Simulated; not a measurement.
# K2ZnCl4: a single-point run

The task is a single point on K2ZnCl4 that gives the gradients at the nuclei.

A COD entry behind a cell of this session may itself be a prediction, so a difference from it is no test against experiment.

Computed with an electronic-structure code (DFT, PBE, plane-wave PAW, default files, scalar-relativistic, unless a step's input says otherwise).

### Step 1. The system as given

Symmetry: Pnma, No. 62, orthorhombic system. Conventional cell: a = 9.046 Å, b = 6.882 Å, c = 12.579 Å, α = 90.00°, β = 90.00°, γ = 90.00°. K (site symmetry m) has 8 Cl at 3.14 to 3.59 Å as nearest neighbours. Around K (site symmetry m) lie 7 Cl at 3.18 to 3.29 Å. Zn (site symmetry m) has 4 Cl at 2.23 to 2.26 Å as nearest neighbours. Around Cl (site symmetry 1) lie 1 Zn at 2.23 Å and 2 K at 3.18 to 3.26 Å. Cl (site symmetry m) is surrounded by 1 Zn at 2.26 Å and 1 K at 3.14 Å. Around Cl (site symmetry m) lie 1 Zn at 2.24 Å and 2 K at 3.20 to 3.23 Å.

Structure file:

```cif
data_structure
_symmetry_space_group_name_H-M 'P 1'
_symmetry_Int_Tables_number 1
_cell_length_a 9.0460
_cell_length_b 6.8820
_cell_length_c 12.5790
_cell_angle_alpha 90.000
_cell_angle_beta 90.000
_cell_angle_gamma 90.000
_cell_volume 783.10
loop_
_atom_site_label
_atom_site_type_symbol
_atom_site_fract_x
_atom_site_fract_y
_atom_site_fract_z
_atom_site_occupancy
K1 K 0.63030 0.75000 0.58270 1
K2 K 0.36970 0.25000 0.41730 1
K3 K 0.13030 0.75000 0.91730 1
K4 K 0.86970 0.25000 0.08270 1
K5 K 0.48240 0.75000 0.18220 1
K6 K 0.51760 0.25000 0.81780 1
K7 K 0.98240 0.75000 0.31780 1
K8 K 0.01760 0.25000 0.68220 1
Zn1 Zn 0.22730 0.75000 0.57350 1
Zn2 Zn 0.77270 0.25000 0.42650 1
Zn3 Zn 0.72730 0.75000 0.92650 1
Zn4 Zn 0.27270 0.25000 0.07350 1
Cl1 Cl 0.32630 0.01130 0.65050 1
Cl2 Cl 0.67370 0.51130 0.34950 1
Cl3 Cl 0.82630 0.48870 0.84950 1
Cl4 Cl 0.17370 0.98870 0.15050 1
Cl5 Cl 0.67370 0.98870 0.34950 1
Cl6 Cl 0.32630 0.48870 0.65050 1
Cl7 Cl 0.17370 0.51130 0.15050 1
Cl8 Cl 0.82630 0.01130 0.84950 1
Cl9 Cl 0.97720 0.75000 0.57970 1
Cl10 Cl 0.02280 0.25000 0.42030 1
Cl11 Cl 0.47720 0.75000 0.92030 1
Cl12 Cl 0.52280 0.25000 0.07970 1
Cl13 Cl 0.31660 0.75000 0.40730 1
Cl14 Cl 0.68340 0.25000 0.59270 1
Cl15 Cl 0.81660 0.75000 0.09270 1
Cl16 Cl 0.18340 0.25000 0.90730 1
```

### Step 2. The run

File input.yaml:

```yaml
crystal:
  lattice:
    - [9.046, 0.0, 0.0]
    - [0.0, 6.882, 0.0]
    - [0.0, 0.0, 12.579]
  atoms:
    - { symbol: K, position: [0.6303, 0.75, 0.5827] }
    - { symbol: K, position: [0.3697, 0.25, 0.4173] }
    - { symbol: K, position: [0.1303, 0.75, 0.9173] }
    - { symbol: K, position: [0.8697, 0.25, 0.0827] }
    - { symbol: K, position: [0.4824, 0.75, 0.1822] }
    - { symbol: K, position: [0.5176, 0.25, 0.8178] }
    - { symbol: K, position: [0.9824, 0.75, 0.3178] }
    - { symbol: K, position: [0.0176, 0.25, 0.6822] }
    - { symbol: Zn, position: [0.2273, 0.75, 0.5735] }
    - { symbol: Zn, position: [0.7727, 0.25, 0.4265] }
    - { symbol: Zn, position: [0.7273, 0.75, 0.9265] }
    - { symbol: Zn, position: [0.2727, 0.25, 0.0735] }
    - { symbol: Cl, position: [0.3263, 0.0113, 0.6505] }
    - { symbol: Cl, position: [0.6737, 0.5113, 0.3495] }
    - { symbol: Cl, position: [0.8263, 0.4887, 0.8495] }
    - { symbol: Cl, position: [0.1737, 0.9887, 0.1505] }
    - { symbol: Cl, position: [0.6737, 0.9887, 0.3495] }
    - { symbol: Cl, position: [0.3263, 0.4887, 0.6505] }
    - { symbol: Cl, position: [0.1737, 0.5113, 0.1505] }
    - { symbol: Cl, position: [0.8263, 0.0113, 0.8495] }
    - { symbol: Cl, position: [0.9772, 0.75, 0.5797] }
    - { symbol: Cl, position: [0.0228, 0.25, 0.4203] }
    - { symbol: Cl, position: [0.4772, 0.75, 0.9203] }
    - { symbol: Cl, position: [0.5228, 0.25, 0.0797] }
    - { symbol: Cl, position: [0.3166, 0.75, 0.4073] }
    - { symbol: Cl, position: [0.6834, 0.25, 0.5927] }
    - { symbol: Cl, position: [0.8166, 0.75, 0.0927] }
    - { symbol: Cl, position: [0.1834, 0.25, 0.9073] }
kpoints:
  mp_grid: { grid: [1, 1, 1] }
scf:
  occupations: { method: fermi_dirac, width: 0.02 }
  max_iter: 50
hamiltonian:
  xc: pbe
  pseudopotentials: { kind: paw }
output:
  forces: true
  stress: true
  populations: true
  efg:
    quadrupole_moments_barn: { K: 0.0603, Zn: 0.122, Cl: -0.08112 }
    contact_densities: true
```

The run is started by

```
dft run input.yaml --threads 1 --pin off --max-ram 3072MiB --backend cpu --events-out ev --progress --plain --runs-dir out
```

Standard output:

```text
Warning: RAYON_NUM_THREADS=1 ignored (pool sized by the plan → 1); use --threads N
Engine: dft, aarch64-unknown-linux-gnu
Pseudopotentials: kind: paw
Pseudopotential: K, paw, valence charge 9, recommended cutoff 420 eV (normal), K.paw
Pseudopotential: Zn, paw, valence charge 12, recommended cutoff 420 eV (normal), Zn.paw
Pseudopotential: Cl, paw, valence charge 7, recommended cutoff 420 eV (normal), Cl.paw
Functional definition: PBE
  parameter kappa = 0.804
  parameter beta = 0.06672455060314922
  exchange = pbe_x(kappa = kappa, mu = beta*pi^2/3)
  correlation = pbe_c(beta = beta)
Crystal: 28 atoms, lattice volume = 783.100 Å³
Basis set: ecut = 420 eV, 15287 PW (Γ), exchange–correlation on 128×96×180 points (8 copies of the dense FFT grid, shifted against one another)
Bands: 144, of which v1, the nominal top of the filled ones, is band 116 counted from 1 (115 counted from 0)
Symmetry: 8 space group operations
Space group: Pnma (ITA 62), of the structure as read, at distance tolerance 9.2e-5 Å
k-points: 1
Non-local potential: K, projectors of the file, l = 0: 3, l = 1: 2, l = 2: 2
Non-local potential: Zn, projectors of the file, l = 0: 2, l = 1: 2, l = 2: 3, l = 3: 1
Non-local potential: Cl, projectors of the file, l = 0: 2, l = 1: 2, l = 2: 2
PAW form: soft (Blöchl's): semilocal exchange-correlation on the pseudo side does not see the compensation charge
PAW one-centre angular grid: K, 110 points (default); XC on 64 Gauss nodes
PAW one-centre angular grid: Zn, 590 points (default); XC on 64 Gauss nodes
PAW one-centre angular grid: Cl, 110 points (default); XC on 64 Gauss nodes
Initial density: superposition of atomic densities (neutral atoms: chi_scale 0, normalization atom), corrected by the library's trained network
Initial wavefunctions: pseudopotential atomic-orbital guess
Functional: x = pbe(κ = 0.804, μ = 0.2195149727645171), c = pbe(β = 0.06672455060314922)
SCF iter   1: F=—  HF=-42894.384823 eV  |F-HF|=—  |Δ(HF+E_count)|=         —  Δρ=2.75e-3  dr2=6.28e-2  ethr=1.77e-3  ⟨swp⟩=6.0  Hψ=617  notcnv=0  defer=18
preconditioner: auto → Resta (q_TF=auto, 2.228 Å⁻¹)  ε∞=3.2  [insulator: Δε(μ)=4.410 eV  Ē_g=13.154 eV  σ=0.020 eV  W_gap=1.00  n_scr=142 (ndim 8)  ℏωp=19.5 eV  f_vac=0.083  D(μ)=0.00/eV (n_scr^D=0)  ε∞_Penn≈3.2]
SCF iter   2: F=—  HF=-42894.371049 eV  |F-HF|=—  |Δ(HF+E_count)|=   1.38e-2  Δρ=1.27e-3  dr2=1.02e-2  ethr=2.71e-5  ⟨swp⟩=2.0  Hψ=238  notcnv=0  defer=24
SCF iter   3: F=—  HF=-42894.372218 eV  |F-HF|=—  |Δ(HF+E_count)|=   1.17e-3  Δρ=6.65e-4  dr2=2.54e-3  ethr=4.41e-6  ⟨swp⟩=2.0  Hψ=220  notcnv=0  defer=24
SCF iter   4: F=—  HF=-42894.371943 eV  |F-HF|=—  |Δ(HF+E_count)|=   2.75e-4  Δρ=2.44e-4  dr2=4.72e-4  ethr=1.09e-6  ⟨swp⟩=2.0  Hψ=188  notcnv=0  defer=24
SCF iter   5: F=—  HF=-42894.372175 eV  |F-HF|=—  |Δ(HF+E_count)|=   2.32e-4  Δρ=4.86e-5  dr2=3.05e-5  ethr=2.03e-7  ⟨swp⟩=2.0  Hψ=188  notcnv=0  defer=24
SCF iter   6: F=—  HF=-42894.372516 eV  |F-HF|=—  |Δ(HF+E_count)|=   3.41e-4  Δρ=1.09e-5  dr2=1.48e-6  ethr=1.31e-8  ⟨swp⟩=2.0  Hψ=236  notcnv=0  defer=24
SCF iter   7: F=—  HF=-42894.372517 eV  |F-HF|=—  |Δ(HF+E_count)|=   8.88e-7  Δρ=3.59e-6  dr2=1.45e-7  ethr=6.37e-10  ⟨swp⟩=2.0  Hψ=217  notcnv=0  defer=24
SCF iter   8: F=-42894.372517 eV  HF=-42894.372517 eV  |F-HF|=3.99e-9  |Δ(HF+E_count)|=   1.29e-7  Δρ=7.19e-7  dr2=4.61e-9  ethr=4.31e-11  ⟨swp⟩=16.0  Hψ=823  notcnv=0
SCF 1 converged in 8 iterations: F = -42894.372517 eV  dr2 = 4.61e-9
SCF converged after 8 iterations
Free energy (F): -42894.372517 eV
Harris-Foulkes:  -42894.372517 eV  (|F-HF|=3.99e-9)
Internal energy: -42894.372517 eV  (E = F + TS)
E sigma→0 (E₀):  -42894.372517 eV
Fermi energy:    4.003101 eV
--- Per-component energies (eV) ---
  E_band       = -1335.868825
  E_kinetic    = 5150.864306
  E_local      = -18251.784513  (includes V_loc(G=0)·N_el)
  E_nonlocal   = 3025.522755
  E_hartree    = 7006.553906
  E_xc         = -3350.323023
  E_vxc        = -3487.382322  (∫ρ·V_xc dr)
  E_paw        = -24126.353071  (= ΣΔE_a)
  E_vpaw       = -1786.195484  (= ΣTr[D̂ρ^β])
  E_aug_tail   = -0.000048  (compensation charges beyond the density's cutoff)
  E_ewald      = -12348.852829
  E_smearing   = -0.000000  (= −TS)
  E_closure    = -0.000000  (closes the sum)
  Σ components = -42894.372517   (vs F -42894.372517, Δ=0.00e0)
--- Forces (eV/Å), atoms counted from 1 ---
  atom   1  K     -0.12545669    -0.00000000    -0.09000905
  atom   2  K      0.12545669     0.00000000     0.09000905
  atom   3  K     -0.12545669     0.00000000     0.09000905
  atom   4  K      0.12545669    -0.00000000    -0.09000905
  atom   5  K     -0.02273783    -0.00000000    -0.08202111
  atom   6  K      0.02273783     0.00000000     0.08202111
  atom   7  K     -0.02273783     0.00000000     0.08202111
  atom   8  K      0.02273783    -0.00000000    -0.08202111
  atom   9  Zn    -0.35095033     0.00000000     0.00293585
  atom  10  Zn     0.35095033    -0.00000000    -0.00293585
  atom  11  Zn    -0.35095033    -0.00000000    -0.00293585
  atom  12  Zn     0.35095033     0.00000000     0.00293585
  atom  13  Cl     0.08295069    -0.08063639     0.15724772
  atom  14  Cl    -0.08295069    -0.08063639    -0.15724772
  atom  15  Cl     0.08295069     0.08063639    -0.15724772
  atom  16  Cl    -0.08295069     0.08063639     0.15724772
  atom  17  Cl    -0.08295069     0.08063639    -0.15724772
  atom  18  Cl     0.08295069     0.08063639     0.15724772
  atom  19  Cl    -0.08295069    -0.08063639     0.15724772
  atom  20  Cl     0.08295069    -0.08063639    -0.15724772
  atom  21  Cl    -0.03945022     0.00000000     0.02711274
  atom  22  Cl     0.03945022    -0.00000000    -0.02711274
  atom  23  Cl    -0.03945022    -0.00000000    -0.02711274
  atom  24  Cl     0.03945022     0.00000000     0.02711274
  atom  25  Cl    -0.02804763    -0.00000000    -0.38429146
  atom  26  Cl     0.02804763     0.00000000     0.38429146
  atom  27  Cl    -0.02804763     0.00000000     0.38429146
  atom  28  Cl     0.02804763    -0.00000000    -0.38429146
  max |Σ_I F_I| component: 1.28e-16 eV/Å
--- Stress (GPa, compression-positive) ---
        0.798958      -0.000000      -0.000000
       -0.000000       4.843101       0.000000
       -0.000000       0.000000       1.620587
  P = ⅓ Tr σ = 2.4209 GPa (24.209 kbar)
--- PAW observables at the nuclei: V_zz in 10²¹ V/m², potentials from the cell's mean, atoms counted from 1 ---
  atom   1  K  V_zz =    +1.128150   η = 0.8890   by run symmetry: allowed   C_q = +1.6449 MHz
            electrostatic potential = -2062.472408 V   contact ρ = 34765.944740 e/Å³
  atom   2  K  V_zz =    +1.128150   η = 0.8890   by run symmetry: allowed   C_q = +1.6449 MHz
            electrostatic potential = -2062.472408 V   contact ρ = 34765.944740 e/Å³
  atom   3  K  V_zz =    +1.128150   η = 0.8890   by run symmetry: allowed   C_q = +1.6449 MHz
            electrostatic potential = -2062.472408 V   contact ρ = 34765.944740 e/Å³
  atom   4  K  V_zz =    +1.128150   η = 0.8890   by run symmetry: allowed   C_q = +1.6449 MHz
            electrostatic potential = -2062.472408 V   contact ρ = 34765.944740 e/Å³
  atom   5  K  V_zz =    -0.722660   η = 0.8550   by run symmetry: allowed   C_q = -1.0537 MHz
            electrostatic potential = -2062.916185 V   contact ρ = 34766.410552 e/Å³
  atom   6  K  V_zz =    -0.722660   η = 0.8550   by run symmetry: allowed   C_q = -1.0537 MHz
            electrostatic potential = -2062.916185 V   contact ρ = 34766.410552 e/Å³
  atom   7  K  V_zz =    -0.722660   η = 0.8550   by run symmetry: allowed   C_q = -1.0537 MHz
            electrostatic potential = -2062.916185 V   contact ρ = 34766.410552 e/Å³
  atom   8  K  V_zz =    -0.722660   η = 0.8550   by run symmetry: allowed   C_q = -1.0537 MHz
            electrostatic potential = -2062.916185 V   contact ρ = 34766.410552 e/Å³
  atom   9  Zn V_zz =    -1.902822   η = 0.4944   by run symmetry: allowed   C_q = -5.6132 MHz
            electrostatic potential = -3937.961813 V   contact ρ = 166595.457223 e/Å³
  atom  10  Zn V_zz =    -1.902822   η = 0.4944   by run symmetry: allowed   C_q = -5.6132 MHz
            electrostatic potential = -3937.961813 V   contact ρ = 166595.457223 e/Å³
  atom  11  Zn V_zz =    -1.902822   η = 0.4944   by run symmetry: allowed   C_q = -5.6132 MHz
            electrostatic potential = -3937.961813 V   contact ρ = 166595.457223 e/Å³
  atom  12  Zn V_zz =    -1.902822   η = 0.4944   by run symmetry: allowed   C_q = -5.6132 MHz
            electrostatic potential = -3937.961813 V   contact ρ = 166595.457223 e/Å³
  atom  13  Cl V_zz =    +9.220360   η = 0.3655   by run symmetry: allowed   C_q = -18.0855 MHz
            electrostatic potential = -1773.258568 V   contact ρ = 24092.940630 e/Å³
  atom  14  Cl V_zz =    +9.220360   η = 0.3655   by run symmetry: allowed   C_q = -18.0855 MHz
            electrostatic potential = -1773.258568 V   contact ρ = 24092.940630 e/Å³
  atom  15  Cl V_zz =    +9.220360   η = 0.3655   by run symmetry: allowed   C_q = -18.0855 MHz
            electrostatic potential = -1773.258568 V   contact ρ = 24092.940630 e/Å³
  atom  16  Cl V_zz =    +9.220360   η = 0.3655   by run symmetry: allowed   C_q = -18.0855 MHz
            electrostatic potential = -1773.258568 V   contact ρ = 24092.940630 e/Å³
  atom  17  Cl V_zz =    +9.220360   η = 0.3655   by run symmetry: allowed   C_q = -18.0855 MHz
            electrostatic potential = -1773.258568 V   contact ρ = 24092.940630 e/Å³
  atom  18  Cl V_zz =    +9.220360   η = 0.3655   by run symmetry: allowed   C_q = -18.0855 MHz
            electrostatic potential = -1773.258568 V   contact ρ = 24092.940630 e/Å³
  atom  19  Cl V_zz =    +9.220360   η = 0.3655   by run symmetry: allowed   C_q = -18.0855 MHz
            electrostatic potential = -1773.258568 V   contact ρ = 24092.940630 e/Å³
  atom  20  Cl V_zz =    +9.220360   η = 0.3655   by run symmetry: allowed   C_q = -18.0855 MHz
            electrostatic potential = -1773.258568 V   contact ρ = 24092.940630 e/Å³
  atom  21  Cl V_zz =   +12.150942   η = 0.1732   by run symmetry: allowed   C_q = -23.8337 MHz
            electrostatic potential = -1773.028926 V   contact ρ = 24093.918344 e/Å³
  atom  22  Cl V_zz =   +12.150942   η = 0.1732   by run symmetry: allowed   C_q = -23.8337 MHz
            electrostatic potential = -1773.028926 V   contact ρ = 24093.918344 e/Å³
  atom  23  Cl V_zz =   +12.150942   η = 0.1732   by run symmetry: allowed   C_q = -23.8337 MHz
            electrostatic potential = -1773.028926 V   contact ρ = 24093.918344 e/Å³
  atom  24  Cl V_zz =   +12.150942   η = 0.1732   by run symmetry: allowed   C_q = -23.8337 MHz
            electrostatic potential = -1773.028926 V   contact ρ = 24093.918344 e/Å³
  atom  25  Cl V_zz =   +10.905771   η = 0.0853   by run symmetry: allowed   C_q = -21.3914 MHz
            electrostatic potential = -1773.063659 V   contact ρ = 24093.713719 e/Å³
  atom  26  Cl V_zz =   +10.905771   η = 0.0853   by run symmetry: allowed   C_q = -21.3914 MHz
            electrostatic potential = -1773.063659 V   contact ρ = 24093.713719 e/Å³
  atom  27  Cl V_zz =   +10.905771   η = 0.0853   by run symmetry: allowed   C_q = -21.3914 MHz
            electrostatic potential = -1773.063659 V   contact ρ = 24093.713719 e/Å³
  atom  28  Cl V_zz =   +10.905771   η = 0.0853   by run symmetry: allowed   C_q = -21.3914 MHz
            electrostatic potential = -1773.063659 V   contact ρ = 24093.713719 e/Å³
--- Band table (eV) ---
  k-point 0: bands = ["-26.4648", "-26.4647", "-26.4632", "-26.4631", "-26.0511", "-26.0510", "-26.0497", "-26.0496", "-11.7611", "-11.7255", "-11.6837", "-11.6119", "-11.4304", "-11.4025", "-11.3976", "-11.3601", "-11.3385", "-11.2998", "-11.2768", "-11.2522", "-11.2093", "-11.1819", "-11.1722", "-11.1501", "-9.9578", "-9.9497", "-9.9413", "-9.9340", "-9.9310", "-9.9309", "-9.9300", "-9.9300", "-9.9240", "-9.9235", "-9.9027", "-9.8961", "-9.5671", "-9.5645", "-9.5471", "-9.5316", "-9.5283", "-9.5278", "-9.5265", "-9.5250", "-9.5084", "-9.5063", "-9.4743", "-9.4646", "-3.2640", "-3.2270", "-3.2196", "-3.2072", "-3.2025", "-3.1951", "-3.1777", "-3.1750", "-3.1627", "-3.1601", "-3.1517", "-3.1488", "-3.0539", "-3.0462", "-3.0430", "-3.0417", "-3.0393", "-3.0390", "-3.0365", "-3.0324", "-2.2766", "-2.1691", "-2.1588", "-2.0365", "-0.6454", "-0.5815", "-0.5518", "-0.4451", "-0.3740", "-0.3645", "-0.3036", "-0.2118", "-0.1816", "-0.1348", "-0.1062", "-0.0253", "0.2686", "0.4196", "0.4308", "0.5202", "0.5636", "0.6380", "0.6398", "0.7219", "0.7684", "0.7723", "0.8117", "0.8714", "0.9360", "0.9376", "0.9561", "0.9894", "0.9896", "0.9946", "1.0847", "1.0996", "1.1344", "1.2258", "1.2671", "1.3300", "1.3562", "1.3703", "1.4261", "1.4334", "1.7143", "1.7330", "1.7619", "1.8225", "6.1824", "7.2193", "7.4751", "7.5456", "8.2113", "8.2713", "8.3364", "8.4805", "8.6191", "8.6854", "8.7246", "8.7614", "8.7888", "8.8573", "9.2010", "9.2275", "9.2759", "9.3923", "9.4784", "9.5511", "9.6224", "9.7257", "9.7561", "9.8350", "9.9728", "10.0145", "10.0233", "10.0590"]
--- Löwdin populations: 28 sites ---
  site symbol       q [e]
     0      K      8.2116
     1      K      8.2116
     2      K      8.2116
     3      K      8.2116
     4      K      8.2362
     5      K      8.2362
     6      K      8.2362
     7      K      8.2362
     8     Zn     10.6135
     9     Zn     10.6135
    10     Zn     10.6135
    11     Zn     10.6135
    12     Cl      7.6618
    13     Cl      7.6618
    14     Cl      7.6618
    15     Cl      7.6618
    16     Cl      7.6618
    17     Cl      7.6618
    18     Cl      7.6618
    19     Cl      7.6618
    20     Cl      7.6522
    21     Cl      7.6522
    22     Cl      7.6522
    23     Cl      7.6522
    24     Cl      7.6686
    25     Cl      7.6686
    26     Cl      7.6686
    27     Cl      7.6686
  spilling = 0.005075 (of n_electrons = 232.000000)
```

Run time: 13 s. Hardware: 1 thread of Arm Neoverse V2, shared host; peak memory 0.76 GiB.

### Step 3. Checking the result

This run ends as converged. Convergence says nothing about whether the input makes sense.

The suspect setting: kpoints.mp_grid.grid is [1, 1, 1]. One k-point can't sample the Brillouin zone of so small a cell.

The test: set kpoints.mp_grid.grid to [3, 4, 3].

### Step 4. Second run, to compare

Besides the cure, the input differs in scf.max_iter.

Edit input.yaml of step 2 so:

```diff
@@ -35,6 +35,5 @@
 kpoints:
-  mp_grid: { grid: [1, 1, 1] }
+  mp_grid: { grid: [3, 4, 3] }
 scf:
   occupations: { method: fermi_dirac, width: 0.02 }
-  max_iter: 50
 hamiltonian:
```

The run is started by

```
dft run input.yaml --threads 1 --pin off --max-ram 3072MiB --backend cpu --events-out ev --progress --plain --runs-dir out
```

The main lines of its log:

```text
[...]
Basis set: ecut = 420 eV, 15287 PW (Γ), exchange–correlation on 128×96×180 points (8 copies of the dense FFT grid, shifted against one another)
[...]
k-points: 12 of 36
[...]
SCF iter   1: F=—  HF=-42896.230933 eV  |F-HF|=—  |Δ(HF+E_count)|=         —  Δρ=7.75e-4  dr2=3.63e-3  ethr=1.77e-3  ⟨swp⟩=7.1  Hψ=7922  notcnv=0  defer=155
preconditioner: auto → Resta (q_TF=auto, 2.228 Å⁻¹)  ε∞=3.2  [insulator: Δε(μ)=4.411 eV  Ē_g=13.252 eV  σ=0.020 eV  W_gap=1.00  n_scr=142 (ndim 8)  ℏωp=19.5 eV  f_vac=0.083  D(μ)=0.00/eV (n_scr^D=0)  ε∞_Penn≈3.2]
SCF iter   2: F=—  HF=-42896.226070 eV  |F-HF|=—  |Δ(HF+E_count)|=   4.86e-3  Δρ=2.48e-4  dr2=4.09e-4  ethr=1.57e-6  ⟨swp⟩=2.0  Hψ=3419  notcnv=0  defer=286
[...]
SCF iter   6: F=—  HF=-42896.226865 eV  |F-HF|=—  |Δ(HF+E_count)|=   1.11e-6  Δρ=3.71e-6  dr2=1.56e-7  ethr=9.24e-10  ⟨swp⟩=2.0  Hψ=2378  notcnv=0  defer=286
SCF iter   7: F=-42896.226865 eV  HF=-42896.226865 eV  |F-HF|=9.71e-9  |Δ(HF+E_count)|=   5.47e-8  Δρ=1.60e-6  dr2=1.46e-8  ethr=4.31e-11  ⟨swp⟩=15.4  Hψ=9180  notcnv=0
[...]
SCF converged after 7 iterations
Free energy (F): -42896.226865 eV
[...]
E sigma→0 (E₀):  -42896.226865 eV
Fermi energy:    3.972179 eV
[...]
  P = ⅓ Tr σ = 1.6921 GPa (16.921 kbar)
[...]
```

Run time: 2.1 min. Hardware: 1 thread of Arm Neoverse V2, shared host; peak memory 1.5 GiB.

Like atoms gathered into sites:

| site | atoms | first shell | V_zz (10²¹ V/m²) | η | C_Q (MHz) |
| --- | --- | --- | --- | --- | --- |
| K1 | 1, 2, 3, 4 | 8 Cl at 3.14–3.59 Å | 0.69 | 0.63 | 1.01 (³⁹K) |
| K5 | 5, 6, 7, 8 | 9 Cl at 3.18–3.69 Å | 1.03 | 0.73 | 1.50 (³⁹K) |
| Zn | 9, 10, 11, 12 | 4 Cl at 2.23–2.26 Å | 0.52 | 0.08 | 1.54 (⁶⁷Zn) |
| Cl13 | 13, 14, 15, 16, … | 1 Zn at 2.23 Å; also 2 K at 3.18–3.26 Å | 9.89 | 0.17 | -19.4 (³⁵Cl) |
| Cl21 | 21, 22, 23, 24 | 1 Zn at 2.26 Å; also 2 K at 3.14–3.29 Å | 11.82 | 0.04 | -23.2 (³⁵Cl) |
| Cl25 | 25, 26, 27, 28 | 1 Zn at 2.24 Å; also 2 K at 3.20–3.23 Å | 9.91 | 0.09 | -19.4 (³⁵Cl) |

C_Q = eQV_zz/h, which is 24.18 MHz for Q = 1 b and V_zz = 10²¹ V/m²; η = (V_xx − V_yy)/V_zz. Quadrupole moments are those of Pyykkö's year-2017 table.

| run | ending | energy change | pressure (GPa) | gap (eV) | force (eV/Å) | cycles | time |
| --- | --- | --- | --- | --- | --- | --- | --- |
| first try | converged | +66.2 meV/atom | 2.4 | 4.36 | 0.39 | 8 | 13 s |
| second try | converged | 0 | 1.7 | 4.41 | 0.44 | 7 | 2.1 min |

### Step 5. Outcome

```
                           quantity                      value
                          first try    converged, 8 SCF cycles
                 fault in the input                one k-point
                         second try    converged, 7 SCF cycles
energy (zero set by the potentials)             -42896.2269 eV
                           pressure                   1.69 GPa
                    gap on the mesh                    4.41 eV
                      largest force                 0.436 eV/Å
               largest V_zz in size  11.82 × 10²¹ V/m² at Cl21
```

What this shows: Both runs converge, but the first lies +66.2 meV/atom from the second; on mending, the pressure goes from 2.4 to 1.7 GPa, the gap on the mesh goes from 4.36 to 4.41 eV, the largest force goes from 0.39 to 0.44 eV/Å. The second, on usual settings, is the one to trust of the two, though its own convergence isn't tested here. The largest force in the second run is 0.436 eV/Å, so the atoms are not at their relaxed places.

The gaps are Kohn-Sham values of a semilocal functional, not quasiparticle or optical gaps. Such gaps usually fall short of the measured ones.
